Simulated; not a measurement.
# SnSeS (P3m1): further runs

One crystal, SnSeS, is run at these levels: PBEsol; tasks: single point, equation of state.

Everything below comes from runs of the program. Logs are shortened: lines on timing, memory, paths and dates and some standing lists are left out, and cuts for length are marked.

## (1) Starting point

The structure is trigonal, space group P3m1 (No. 156). The conventional cell has a = 3.760 Å, b = 3.760 Å, c = 6.364 Å, α = 90.00°, β = 90.00°, γ = 120.00°. Sn (site symmetry 3m) has 3 S at 2.61 Å and 3 Se at 2.69 Å as nearest neighbours. Around Se (site symmetry 3m) lie 3 Sn at 2.69 Å. S (site symmetry 3m) is surrounded by 3 Sn at 2.61 Å.

The cell comes from a database or a generator and needn't be the stable form of this composition.

## (2) Single point, PBEsol, 24.42 Å³/atom (volume scaled by 0.94)

input.yaml reads:

```yaml
crystal:
  lattice:
    - [3.6834423407, 0.0, 0.0]
    - [-1.8417211703, 3.1899546404, 0.0]
    - [0.0, 0.0, 6.2341104953]
  atoms:
    - { symbol: Sn, position: [0.3333333333, 0.6666666667, 0.00764606] }
    - { symbol: Se, position: [0.0, 0.0, 0.7577104] }
    - { symbol: S, position: [0.6666666667, 0.3333333333, 0.23464454] }
kpoints:
  mp_grid: { grid: [8, 8, 4] }
scf:
  occupations: { method: fermi_dirac, width: 0.05 }
hamiltonian:
  xc: pbesol
  pseudopotentials: { kind: all_electron, lapw: { basis_error: 0.002 } }
output:
  forces: true
  stress: true
  eigenvalues: true
```

Potentials or basis: all-electron LAPW, scalar-relativistic.

Run with:

```console
$ dft run input.yaml --threads 2 --pin off --max-ram 6144MiB --backend cpu --events-out ev --progress --plain --runs-dir out
```

Output:

```text
Warning: RAYON_NUM_THREADS=2 ignored (pool sized by the plan → 2); use --threads N
LAPW: plane waves up to 8.096 Å⁻¹, error target 2.0e-3 eV per atom; small_component_spin mean_spin; S in spheres of 1.182 Å, 14 of its electrons in bands, Dirac shells []; Se in spheres of 1.264 Å, 24 of its electrons in bands, Dirac shells []; Sn in spheres of 1.372 Å, 22 of its electrons in bands, Dirac shells [] (how accurate: hamiltonian.pseudopotentials.lapw.basis_error, Limitations)
Engine: dft, aarch64-unknown-linux-gnu
Pseudopotentials: kind: all_electron
Pseudopotential: Sn, LAPW, valence charge 22, lapw/all_electron/scalar/gaussian/Sn, Koelling and Harmon's equation, gaussian nucleus
Pseudopotential: Se, LAPW, valence charge 24, lapw/all_electron/scalar/gaussian/Se, Koelling and Harmon's equation, gaussian nucleus
Pseudopotential: S, LAPW, valence charge 14, lapw/all_electron/scalar/gaussian/S, Koelling and Harmon's equation, gaussian nucleus
Functional definition: PBEsol
  exchange = pbesol_x
  correlation = pbesol_c
Crystal: 3 atoms, lattice volume = 73.251 Å³
Basis set: ecut = 249.7561927446523 eV, 665 PW (Γ), exchange–correlation at level 2
Bands: 36, of which v1, the nominal top of the filled ones, is band 30 counted from 1 (29 counted from 0)
Symmetry: 6 space group operations
Space group: P3m1 (ITA 156), of the structure as read, at distance tolerance 4.2e-5 Å
k-points: 35 of 256 (time reversal used)
Non-local potential: Sn, projectors of the file, none
Non-local potential: Se, projectors of the file, none
Non-local potential: S, projectors of the file, none
Initial density: superposition of atomic densities (chi_scale 0.1, normalization cell, long waves kept (reshape's long-wave potential 0.17 eV rms))
Initial wavefunctions: plane waves of lowest kinetic energy (no species holds an atomic orbital)
Functional: x = pbesol(κ = 0.804, μ = 0.12345679012345678), c = pbesol(β = 0.046)
iter 1 solved again at ethr=1.74e-3 eV; its pass at ethr=1.00e-1 eV (dr2=1.04e0 eV) is discarded
SCF iter   1: F=—  HF=-244942.808407 eV  |F-HF|=—  |Δ(HF+E_count)|=         —  Δρ=3.09e-2  dr2=1.04e0  ethr=1.74e-3  ⟨swp⟩=2.0  Hψ=8323  notcnv=0
preconditioner: auto → Resta (q_TF=auto, 2.639 Å⁻¹)  ε∞=2.8  [insulator: Δε(μ)=1.326 eV  Ē_g=16.695 eV  σ=0.050 eV  W_gap=1.00  n_scr=22 (ndim 8)  ℏωp=22.1 eV  f_vac=0.163  D(μ)=0.00/eV (n_scr^D=0)  ε∞_Penn≈2.8]
SCF iter   2: F=—  HF=-244942.443866 eV  |F-HF|=—  |Δ(HF+E_count)|=   3.65e-1  Δρ=1.32e-2  dr2=1.55e-1  ethr=1.74e-3  ⟨swp⟩=2.5  Hψ=3915  notcnv=0
SCF iter   3: F=—  HF=-244942.413289 eV  |F-HF|=—  |Δ(HF+E_count)|=   3.06e-2  Δρ=6.18e-3  dr2=3.52e-2  ethr=2.59e-4  ⟨swp⟩=2.0  Hψ=3867  notcnv=0
iter 4 solved again at ethr=2.48e-6 eV; its pass at ethr=5.86e-5 eV (dr2=1.49e-3 eV) is discarded
SCF iter   4: F=—  HF=-244942.410188 eV  |F-HF|=—  |Δ(HF+E_count)|=         —  Δρ=1.23e-3  dr2=1.49e-3  ethr=2.48e-6  ⟨swp⟩=2.0  Hψ=6286  notcnv=0
the basis was enlarged: its passes take 98.2 KiB over the memory plan, 2 of 2 planned eigensolver slots
SCF iter   5: F=—  HF=-244942.410422 eV  |F-HF|=—  |Δ(HF+E_count)|=   2.34e-4  Δρ=2.65e-4  dr2=5.91e-5  ethr=2.48e-6  ⟨swp⟩=2.1  Hψ=3679  notcnv=0
SCF iter   6: F=—  HF=-244942.410481 eV  |F-HF|=—  |Δ(HF+E_count)|=   5.83e-5  Δρ=1.13e-4  dr2=1.38e-5  ethr=9.85e-8  ⟨swp⟩=3.0  Hψ=3801  notcnv=0
SCF iter   7: F=—  HF=-244942.410490 eV  |F-HF|=—  |Δ(HF+E_count)|=   9.25e-6  Δρ=5.44e-5  dr2=3.01e-6  ethr=2.31e-8  ⟨swp⟩=3.0  Hψ=3787  notcnv=0
SCF iter   8: F=—  HF=-244942.410495 eV  |F-HF|=—  |Δ(HF+E_count)|=   4.97e-6  Δρ=1.58e-5  dr2=3.20e-7  ethr=5.02e-9  ⟨swp⟩=3.0  Hψ=3854  notcnv=0
SCF iter   9: F=-244942.410496 eV  HF=-244942.410496 eV  |F-HF|=3.90e-8  |Δ(HF+E_count)|=   7.35e-7  Δρ=5.24e-6  dr2=3.76e-8  ethr=5.34e-10  ⟨swp⟩=3.0  Hψ=3911  notcnv=0
SCF 1 converged in 9 iterations: F = -244942.410496 eV  dr2 = 3.76e-8
SCF converged after 9 iterations
Free energy (F): -244942.410496 eV
Harris-Foulkes:  -244942.410496 eV  (|F-HF|=3.90e-8)
Internal energy: -244942.410492 eV  (E = F + TS)
E sigma→0 (E₀):  -244942.410494 eV
Entropy (-TS):   -0.000004 eV (-0.001 meV/atom)
Fermi energy:    9.232220 eV
--- Per-component energies (eV) ---
  E_band       = -3599.965663
  E_kinetic    = 255227.465578
  E_xc         = -7454.576143
  E_electrostatic = -492715.299927  (all electrons and nuclei)
  E_smearing   = -0.000004  (= −TS)
  E_closure    = 0.000000  (closes the sum)
  E_atoms      = -244928.928198  (free atoms, spherical and without spin; not in F)
  Σ components = -244942.410496   (vs F -244942.410496, Δ=0.00e0)
  Basis errors (estimates in eV, not in F): energy 6.7e-4 per atom: plane waves 5.8e-4 (3.4e-4 summed), levels above the bands 1.4e-72, relativity 4.5e-8, radial functions 8.4e-5, core shells 8.2e-8; eigenvalues (radial functions only) 2.1e-6; not estimated: angular momenta, meshes, grids; target (lapw.basis_error) 2.0e-3; muffin-tin radii S 1.182 Å, Se 1.264 Å, Sn 1.372 Å
--- Forces (eV/Å), atoms counted from 1 ---
  atom   1  Sn     0.00000000     0.00000000     0.05384825
  atom   2  Se    -0.00000000    -0.00000000    -0.70251314
  atom   3  S      0.00000000     0.00000000     0.64867713
  max |Σ_I F_I| component: 1.22e-5 eV/Å
--- Stress (GPa, compression-positive) ---
        3.810006      -0.000000       0.000000
       -0.000000       3.810006       0.000000
        0.000000       0.000000       4.230776
  P = ⅓ Tr σ = 3.9503 GPa (39.503 kbar)
--- Band table (eV; the first three rows and the last of 35) ---
  k-point 0: bands = ["-197.8124", "-195.6622", "-140.7352", "-140.7352", "-140.6787", "-137.4876", "-137.4876", "-137.4583", "-120.1664", "-76.0129", "-76.0129", "-76.0073", "-37.9323", "-37.9323", "-37.9109", "-37.9109", "-37.9015", "-12.4253", "-12.4253", "-12.3759", "-12.3516", "-12.3516", "-5.4740", "-3.5224", "2.8280", "7.6893", "7.6893", "8.3610", "8.6442", "8.6442", "10.2731", "11.9616", "13.6599", "13.6599", "16.6854", "17.7786"]
  k-point 1: bands = ["-197.8124", "-195.6622", "-140.7352", "-140.7352", "-140.6787", "-137.4876", "-137.4876", "-137.4583", "-120.1664", "-76.0129", "-76.0129", "-76.0073", "-37.9323", "-37.9323", "-37.9109", "-37.9109", "-37.9015", "-12.4253", "-12.4253", "-12.3758", "-12.3516", "-12.3516", "-5.4251", "-3.6360", "3.1785", "7.4658", "7.6810", "7.6810", "8.6704", "8.6704", "10.8975", "12.0079", "13.5714", "13.5714", "16.9071", "17.5691"]
  k-point 2: bands = ["-197.8124", "-195.6622", "-140.7352", "-140.7352", "-140.6787", "-137.4876", "-137.4876", "-137.4583", "-120.1664", "-76.0129", "-76.0129", "-76.0073", "-37.9323", "-37.9323", "-37.9108", "-37.9108", "-37.9015", "-12.4253", "-12.4253", "-12.3758", "-12.3516", "-12.3516", "-5.3710", "-3.7519", "3.6181", "6.6943", "7.6731", "7.6731", "8.6965", "8.6965", "11.2936", "12.0640", "13.4865", "13.4865", "17.1452", "17.3980"]
  k-point 34: bands = ["-197.8124", "-195.6622", "-140.7352", "-140.7352", "-140.6787", "-137.4876", "-137.4876", "-137.4583", "-120.1664", "-76.0133", "-76.0132", "-76.0072", "-37.9319", "-37.9315", "-37.9111", "-37.9110", "-37.9009", "-12.4718", "-12.4329", "-12.3625", "-12.3384", "-12.3248", "-3.1656", "-2.9040", "1.2227", "4.1679", "4.5543", "5.2993", "7.9521", "8.2003", "11.2355", "13.7818", "13.7903", "15.3141", "16.4218", "16.9555"]
```

Wall time 19 s (2 threads of Arm Neoverse V2, shared host); peak memory 0.38 GiB.

Results:

```yaml
Free_energy: -244942.4105 eV
Pressure: 4.0 GPa
Largest_force: 0.703 eV/Å
Band_gap_on_the_k_mesh: 1.03 eV, indirect (least direct gap 1.50 eV)
```

Caveat: spin-orbit coupling is left out, which moves the levels of the heavy elements; this functional lacks dispersion, which binds the layers, so the pressure and a relaxed spacing across them are unreliable.

## (3) Single point, PBEsol, 24.94 Å³/atom (volume scaled by 0.96)

Changes to input.yaml since step 2:

```diff
@@ -2,5 +2,5 @@
   lattice:
-    - [3.6834423407, 0.0, 0.0]
-    - [-1.8417211703, 3.1899546404, 0.0]
-    - [0.0, 0.0, 6.2341104953]
+    - [3.7093829301, 0.0, 0.0]
+    - [-1.8546914651, 3.2124198498, 0.0]
+    - [0.0, 0.0, 6.2780141284]
   atoms:
```

Potentials or basis: all-electron LAPW, scalar-relativistic.

Run with:

```console
$ dft run input.yaml --threads 2 --pin off --max-ram 6144MiB --backend cpu --events-out ev --progress --plain --runs-dir out
```

Wall time 19 s (2 threads of Arm Neoverse V2, shared host); peak memory 0.37 GiB.

It converged, with:

```
Free energy            : -244942.4402 eV
Pressure               : 2.2 GPa
Largest force          : 0.463 eV/Å
Band gap on the k mesh : 1.00 eV, indirect (least direct gap 1.46 eV)
```

Caveat: spin-orbit coupling is left out, which moves the levels of the heavy elements; this functional lacks dispersion, which binds the layers, so the pressure and a relaxed spacing across them are unreliable.

## (4) Single point, PBEsol, 25.46 Å³/atom (volume scaled by 0.98)

Changes to input.yaml since step 3:

```diff
@@ -2,5 +2,5 @@
   lattice:
-    - [3.7093829301, 0.0, 0.0]
-    - [-1.8546914651, 3.2124198498, 0.0]
-    - [0.0, 0.0, 6.2780141284]
+    - [3.7349656898, 0.0, 0.0]
+    - [-1.8674828449, 3.2345751696, 0.0]
+    - [0.0, 0.0, 6.3213121458]
   atoms:
```

Run with:

```console
$ dft run input.yaml --threads 2 --pin off --max-ram 6144MiB --backend cpu --events-out ev --progress --plain --runs-dir out
```

It took 18 s on 2 threads of Arm Neoverse V2, shared host; peak memory 0.38 GiB.

It converged, with:

```yaml
Free_energy: -244942.4540 eV
Pressure: 0.7 GPa
Largest_force: 0.244 eV/Å
Band_gap_on_the_k_mesh: 0.96 eV, indirect (least direct gap 1.41 eV)
```

Caveat: spin-orbit coupling is left out, which moves the levels of the heavy elements; this functional lacks dispersion, which binds the layers, so the pressure and a relaxed spacing across them are unreliable.

## (5) Single point, PBEsol, 25.98 Å³/atom

Changes to input.yaml since step 4:

```diff
@@ -2,5 +2,5 @@
   lattice:
-    - [3.7349656898, 0.0, 0.0]
-    - [-1.8674828449, 3.2345751696, 0.0]
-    - [0.0, 0.0, 6.3213121458]
+    - [3.76020271, 0.0, 0.0]
+    - [-1.880101355, 3.2564310702, 0.0]
+    - [0.0, 0.0, 6.36402501]
   atoms:
```

Run with:

```console
$ dft run input.yaml --threads 2 --pin off --max-ram 6144MiB --backend cpu --events-out ev --progress --plain --runs-dir out
```

Run time: 17 s. Hardware: 2 threads of Arm Neoverse V2, shared host; peak memory 0.37 GiB.

Results (log left out):

```
Free energy            : -244942.4536 eV
Pressure               : -0.7 GPa
Largest force          : 0.049 eV/Å
Band gap on the k mesh : 0.93 eV, indirect (least direct gap 1.32 eV)
```

Caveat: spin-orbit coupling is left out, which moves the levels of the heavy elements; this functional lacks dispersion, which binds the layers, so the pressure and a relaxed spacing across them are unreliable.

## (6) Single point, PBEsol, 26.50 Å³/atom (volume scaled by 1.02)

Changes to input.yaml since step 5:

```diff
@@ -2,5 +2,5 @@
   lattice:
-    - [3.76020271, 0.0, 0.0]
-    - [-1.880101355, 3.2564310702, 0.0]
-    - [0.0, 0.0, 6.36402501]
+    - [3.7851054404, 0.0, 0.0]
+    - [-1.8925527202, 3.2779974674, 0.0]
+    - [0.0, 0.0, 6.4061720993]
   atoms:
```

Potentials or basis: all-electron LAPW, scalar-relativistic.

Run with:

```console
$ dft run input.yaml --threads 2 --pin off --max-ram 6144MiB --backend cpu --events-out ev --progress --plain --runs-dir out
```

Run time: 18 s. Hardware: 2 threads of Arm Neoverse V2, shared host; peak memory 0.36 GiB.

It converged, with:

- Free energy: -244942.4404 eV
- Pressure: -1.9 GPa
- Largest force: 0.143 eV/Å
- Band gap on the k mesh: 0.89 eV, indirect (least direct gap 1.23 eV)

Caveat: spin-orbit coupling is left out, which moves the levels of the heavy elements; this functional lacks dispersion, which binds the layers, so the pressure and a relaxed spacing across them are unreliable.

## (7) Single point, PBEsol, 27.01 Å³/atom (volume scaled by 1.04)

Changes to input.yaml since step 6:

```diff
@@ -2,5 +2,5 @@
   lattice:
-    - [3.7851054404, 0.0, 0.0]
-    - [-1.8925527202, 3.2779974674, 0.0]
-    - [0.0, 0.0, 6.4061720993]
+    - [3.8096847359, 0.0, 0.0]
+    - [-1.904842368, 3.2992837617, 0.0]
+    - [0.0, 0.0, 6.447771785]
   atoms:
```

Run with:

```console
$ dft run input.yaml --threads 2 --pin off --max-ram 6144MiB --backend cpu --events-out ev --progress --plain --runs-dir out
```

It took 17 s on 2 threads of Arm Neoverse V2, shared host; peak memory 0.36 GiB.

The run converged. Its results:

| Quantity | Value |
| --- | --- |
| Free energy | -244942.4160 eV |
| Pressure | -3.0 GPa |
| Largest force | 0.313 eV/Å |
| Band gap on the k mesh | 0.86 eV, indirect (least direct gap 1.15 eV) |

Caveat: spin-orbit coupling is left out, which moves the levels of the heavy elements; this functional lacks dispersion, which binds the layers, so the pressure and a relaxed spacing across them are unreliable.

## (8) Single point, PBEsol, 27.53 Å³/atom (volume scaled by 1.06)

Changes to input.yaml since step 7:

```diff
@@ -2,5 +2,5 @@
   lattice:
-    - [3.8096847359, 0.0, 0.0]
-    - [-1.904842368, 3.2992837617, 0.0]
-    - [0.0, 0.0, 6.447771785]
+    - [3.833950898, 0.0, 0.0]
+    - [-1.916975449, 3.3202988745, 0.0]
+    - [0.0, 0.0, 6.4888415024]
   atoms:
```

Run with:

```console
$ dft run input.yaml --threads 2 --pin off --max-ram 6144MiB --backend cpu --events-out ev --progress --plain --runs-dir out
```

Wall time 17 s (2 threads of Arm Neoverse V2, shared host); peak memory 0.35 GiB.

It converged, with:

```
Free energy            : -244942.3816 eV
Pressure               : -4.0 GPa
Largest force          : 0.469 eV/Å
Band gap on the k mesh : 0.83 eV, indirect (least direct gap 1.07 eV)
```

Caveat: spin-orbit coupling is left out, which moves the levels of the heavy elements; this functional lacks dispersion, which binds the layers, so the pressure and a relaxed spacing across them are unreliable.

## (9) Equation of state, PBEsol

Potentials or basis: all-electron LAPW, scalar-relativistic.

No new run: the results of the series are fitted here.

Results:

```
Equilibrium volume                        : 25.70 Å³/atom
Bulk modulus at fixed shape and positions : 68 GPa
Pressure derivative of the bulk modulus   : 4.7
```

Energy against volume, from the lowest point:
```csv
volume (Å³/atom),energy (meV/atom)
24.417,14.49
24.936,4.58
25.456,0.00
25.975,0.13
26.495,4.51
27.015,12.65
27.534,24.13
```

Caveat: the cell was scaled at fixed shape and fractional positions, which overstates the stiffness of a crystal with free parameters, most of all of layers and chains; this functional lacks dispersion, which binds the layers, so the pressure and a relaxed spacing across them are unreliable.
